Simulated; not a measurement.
**Does relaxation matter for the field gradients of Cu2O with Cs replacing Cu?**

Start: a supercell of Cu2O (cuprite type, Pn-3m) built from an entry of the Crystallography Open Database (COD) (the entry's cell lengths or inner coordinates differ somewhat from later room-temperature determinations), with all atoms left at the host's positions.

Space group R-3m:H (No. 166); a = 12.0491, c = 14.7571 Å, γ = 120.00°.

```
site  Wyckoff  site symmetry       x       y       z
  Cs       3a            -3m  0.0000  0.0000  0.0000
 Cu2       9d           .2/m  0.8333  0.6667  0.1667
 Cu4       9e           .2/m  0.6667  0.8333  0.3333
 Cu8       3b            -3m  0.0000  0.0000  0.5000
 Cu9      18h             .m  0.8333  0.9167  0.1667
Cu10      18f             .2  0.6667  0.5833  0.3333
Cu13      18h             .m  0.1667  0.0833  0.3333
Cu14      18g             .2  0.0000  0.7500  0.5000
 O33       6c             3m  0.0000  0.0000  0.8750
 O34      18h             .m  0.8333  0.6667  0.0417
 O36      18h             .m  0.6667  0.8333  0.2083
 O40       6c             3m  0.0000  0.0000  0.3750
```

One atom of each set is listed; the run and its k-mesh use a cell of 48 atoms with edges of 8.52, 8.52, 8.52 Å.

The numbers come from a DFT calculation (PBE, plane waves and PAW, scalar-relativistic, 420 eV cutoff, Γ-centred 2×2×2 k-points, Fermi–Dirac smearing 0.01 eV).

The largest force at the start is 8.1 eV/Å. Relaxing the ions at fixed cell moves them by 0.750 Å at most (atom 41, O) and 0.241 Å rms.

| site | moved (Å) | first shell before | first shell after | V_zz before (10²¹ V/m²) | η before |
| --- | --- | --- | --- | --- | --- |
| Cs | 0.000 | 2 O at 1.84 Å, angle 180° | 2 O at 2.59 Å, angle 180° | 98.8 | 0.00 |
| Cu2 | 0.000 | 2 O at 1.84 Å, angle 180° | 2 O at 1.85 Å, angle 180° | -5.87 | 0.04 |
| Cu8 | 0.000 | 2 O at 1.84 Å, angle 180° | 2 O at 1.81 Å, angle 180° | -5.68 | 0.00 |
| Cu9 | 0.436 | 2 O at 1.84 Å, angle 180° | 2 O at 1.79–1.81 Å, angle 176° | -6.90 | 0.15 |
| Cu10 | 0.261 | 2 O at 1.84 Å, angle 180° | 2 O at 1.85 Å, angle 162° | -5.51 | 0.21 |
| Cu13 | 0.109 | 2 O at 1.84 Å, angle 180° | 2 O at 1.86 Å, angle 175° | -5.80 | 0.02 |
| O33 | 0.750 | 3 Cu at 1.84 Å, 1 Cs at 1.84 Å | 3 Cu at 1.79 Å | 4.50 | 0.00 |
| O34 | 0.027 | 4 Cu at 1.84 Å | 4 Cu at 1.85–1.86 Å | -0.44 | 0.66 |
| O36 | 0.080 | 4 Cu at 1.84 Å | 4 Cu at 1.81–1.83 Å | -0.29 | 0.41 |
| O40 | 0.039 | 4 Cu at 1.84 Å | 4 Cu at 1.81–1.86 Å | -0.008 | 0.00 |

Q: How do the gradients change?

A: 

```csv
site,V_zz after,η after,change of V_zz
Cs,-31.8,0.00,-130.56
Cu2,-5.37,0.28,+0.50
Cu8,-6.56,0.00,-0.88
Cu9,-7.00,0.17,-0.10
Cu10,-5.54,0.24,-0.03
Cu13,-5.36,0.41,+0.44
O33,-9.00,0.00,-13.50
O34,-2.97,0.32,–
O36,-1.65,0.48,–
O40,-1.53,0.00,-1.52
```

The largest change of V_zz along a kept axis is on Cs, from 98.8 to -31.8. Small gradients that grow severalfold: O34 (-0.44 to -2.97), O36 (-0.29 to -1.65), O40 (-0.008 to -1.53). In per cent, |V_zz| changes by -8 to +16 on Cu (all sites that start above 2, bar those whose gradient vanishes or changes sign or whose main axis turns by over 40°). Where |V_zz| stays above 0.1 and the axes keep their order, η moves most on Cu13, from 0.02 to 0.41. On Cu9, Cu10 V_xx and V_yy change places (or their axes turn by over 50°), so the two values of η hide a larger change. V_zz changes sign on Cs (same axis), O33 (same axis). On O34, O36 the largest principal value lies along another axis in the second run, so the two V_zz can't be compared directly. The table leaves out 2 of the 12 sites, with |V_zz| up to 6.27; their tensors move by 0.89 at most along any direction. The statements above cover all sites. The electronic state changes along with the positions (a gap opens), so the changes aren't those of geometry alone. The host's own positions weren't relaxed first, so part of the change far from the defect can be the host's relaxation.

The defect repeats with the cell of 48 atoms, so it feels its images: sites between two images don't show the values beside a lone defect, and zeros or small values of η there can come from the images' arrangement. Cu carries a gradient in the pure host already, so the values there aren't the defect's effect alone. Semilocal functionals underestimate gradients at Cu(I) with two or three neighbours, in Cu₂O by a fifth to nearly a half. Without spin–orbit coupling (the program notes it for Cs) the gradients can shift by some per cent, and by up to a factor of two, as the program warns.
Before: The run isn't spin-polarised, and a state with spin may lie lower. The defect cell has no gap above 0.1 eV on its mesh, so the values can hang on the smearing and the k-mesh. The cell keeps the host's lattice, where the PBE pressure is 9 GPa. The neighbours have not yet relaxed around the defect (largest force 8.1 eV/Å), so the values at and beside it are those of a strained start, not of the defect in a real crystal.
After: The relaxation keeps the site symmetry -3m of the start, so the impurity can't leave its site, and an angle of 180° at it is imposed, not found; a start off the site could end lower. The cell keeps the host's lattice, where the PBE pressure is 8 GPa.

Cost: of two timed runs behind this (inputs of 48 atoms), the shorter needed 52 s of wall time and the longer 5.2 min, on 4 threads of Arm Neoverse V2. Launch command: `dft run input.yaml --threads 4 --pin off --max-ram 8192MiB --backend cpu --events-out ev --progress --plain --runs-dir out`. The machines were shared with other jobs. The program was a development build.
